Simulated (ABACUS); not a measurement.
Crystal: TiS2.

```
CELL_PARAMETERS angstrom
3.41200 0.00000 0.00000
-1.70600 2.95488 0.00000
0.00000 0.00000 5.69500
ATOMIC_POSITIONS crystal
Ti 0.00000 0.00000 0.00000
S 0.66667 0.33333 0.75000
S 0.33333 0.66667 0.25000
```

Below is the output of ABACUS 3.10.1 for this cell. Logs are shortened: lines on timing, memory, paths and dates and some standing lists are left out, and cuts for length are marked.

```text
ABACUS v3.10.1

               Atomic-orbital Based Ab-initio Computation at UStc

 ------------------------------------------------------------------------------------

 READING GENERAL INFORMATION
                           global_out_dir = OUT.TiS2/
                           global_in_card = INPUT
                               pseudo_dir = ./
                              orbital_dir = ./
                                    DSIZE = 4
                                    GSIZE = 1

 READING UNITCELL INFORMATION
                                    ntype = 2
                  lattice constant (Bohr) = 1.88973
              lattice constant (Angstrom) = 1

 READING ATOM TYPE 1
                               atom label = Ti
                      L=0, number of zeta = 3
                      L=1, number of zeta = 2
                      L=2, number of zeta = 2
                      L=3, number of zeta = 1
             number of atom for this type = 1

 READING ATOM TYPE 2
                               atom label = S
                      L=0, number of zeta = 2
                      L=1, number of zeta = 2
                      L=2, number of zeta = 1
             number of atom for this type = 2

                        TOTAL ATOM NUMBER = 3
DIRECT COORDINATES
    atom                   x                   y                   z     mag                  vx                  vy                  vz
taud_Ti1            0.0000000000        0.0000000000        0.0000000000  0.0000        0.0000000000        0.0000000000        0.0000000000
taud_S1            0.6666666667        0.3333333333        0.7500000000  0.0000        0.0000000000        0.0000000000        0.0000000000
taud_S2            0.3333333333        0.6666666667        0.2500000000  0.0000        0.0000000000        0.0000000000        0.0000000000

                          Volume (Bohr^3) = 387.471
                             Volume (A^3) = 57.4172

[... 259 lines left out ...]
 E_Harris       -166.0963586310      -2259.8568944326
 E_Fermi        0.5721864262         7.7849957140
----------------------------------------------------------
[... 113 lines left out ...]
 Density error is 2.97966524682e-08
----------------------------------------------------------
     Energy           Rydberg                 eV
----------------------------------------------------------
 E_KohnSham     -163.1273815065      -2219.4618883080
 E_KS(sigma->0) -163.1272022231      -2219.4594490323
 E_Harris       -163.1273790936      -2219.4618554789
 E_band         -15.7429131261       -214.1933216344
 E_one_elec     -77.6614246293       -1056.6378897565
 E_Hartree      46.7634334819        636.2491533985
 E_xc           -30.1319571354       -409.9663089332
 E_Ewald        -102.0970746569      -1389.1019644652
 E_entropy(-TS) -0.0003585668        -0.0048785516
 E_descf        0.0000000000         0.0000000000
 E_exx          0.0000000000         0.0000000000
 E_Fermi        0.5765618821         7.8445268459
----------------------------------------------------------

 charge density convergence is achieved
 final etot is -2219.4618883 eV
 EFERMI = 7.8445268459 eV

 STATE ENERGY(eV) AND OCCUPATIONS    NSPIN == 1
 1/50 kpoint (Cartesian) = 0.0000 0.0000 0.0000 (1643 pws)
       1       -49.8185     0.00493827
       2       -26.0537     0.00493827
       3       -26.0124     0.00493827
       4       -26.0124     0.00493827
       5       -5.92359     0.00493827
       6       -4.24138     0.00493827
[... 8 lines left out ...]
      15        8.75173    6.51201e-11
      16        11.3027    4.53586e-33
[... 76 lines left out ...]
       3       -26.0462      0.0296296
       4       -26.0234      0.0296296
       5       -5.50766      0.0296296
       6       -4.15887      0.0296296
[... 8 lines left out ...]
      15        9.32137    4.40573e-15
      16        10.9861    1.53005e-29

[... levels at 44 further k points ...]

 correction force for each atom along direction 1 is 5.87030e-15
 correction force for each atom along direction 2 is -1.44815e-14
 correction force for each atom along direction 3 is -4.14083e-15
------------------------------------------------------------------------------------------
 TOTAL-FORCE (eV/Angstrom)
------------------------------------------------------------------------------------------
                       Ti1         0.0000000000         0.0000000000         0.0000000000
                        S1         0.0000000000         0.0000000000         0.0056700303
                        S2         0.0000000000         0.0000000000        -0.0056700303
------------------------------------------------------------------------------------------

----------------------------------------------------------------
 TOTAL-STRESS (KBAR)
----------------------------------------------------------------
        11.3338041738         0.0000000000         0.0000000000
        -0.0000000000        11.3338041739         0.0000000000
         0.0000000000        -0.0000000000        21.7590260259
----------------------------------------------------------------
 TOTAL-PRESSURE: 14.808878 KBAR

 --------------------------------------------
 !FINAL_ETOT_IS -2219.4618883080456726 eV
 --------------------------------------------
```

Write the input and the command behind it.

Single point with PBE, no spin polarisation. The files as run (others can give the same):

INPUT
```
INPUT_PARAMETERS
suffix              TiS2
calculation         scf
basis_type          lcao
pseudo_dir          ./
orbital_dir         ./
symmetry            1
dft_functional      pbe
ecutwfc             100
pseudo_rcut         10
nspin               1
nbands              16
ks_solver           genelpa
smearing_method     fd
smearing_sigma      0.00367493
scf_thr             1e-07
scf_nmax            100
mixing_type         broyden
mixing_beta         0.7
cal_force           1
cal_stress          1
out_mul             1
```

STRU
```
ATOMIC_SPECIES
Ti 47.8670 Ti.upf
S 32.0600 S.upf

NUMERICAL_ORBITAL
Ti_confined-atom_7au_3s2p2d1f.orb
S_confined-atom_7au_2s2p1d.orb

LATTICE_CONSTANT
1.8897261246

LATTICE_VECTORS
3.4120000000 0.0000000000 0.0000000000
-1.7060000000 2.9548786777 0.0000000000
0.0000000000 0.0000000000 5.6950000000

ATOMIC_POSITIONS
Direct

Ti
0.0
1
0.0000000000 0.0000000000 0.0000000000 1 1 1

S
0.0
2
0.6666666667 0.3333333333 0.7500000000 1 1 1
0.3333333333 0.6666666667 0.2500000000 1 1 1
```

KPT
```
K_POINTS
0
Gamma
9 9 5 0 0 0
```

Potentials or basis: PseudoDojo NC SR 0.4.1 PBE standard, DZP LCAO (the cutoffs set its grid).
Run with:
```console
$ OMP_NUM_THREADS=1 mpirun -np 4 abacus > log
```

Caveat: the atomic orbitals were generated for these runs and aren't a published set; the basis of atomic orbitals isn't converged, which shifts pressures, moduli and gaps.

Time and hardware: the PBE single point behind this (3 atoms in its input) took 5 s of wall time on 4 MPI ranks of Intel Xeon Platinum 8581C (Emerald Rapids). The host was shared with other jobs, which can slow a run.
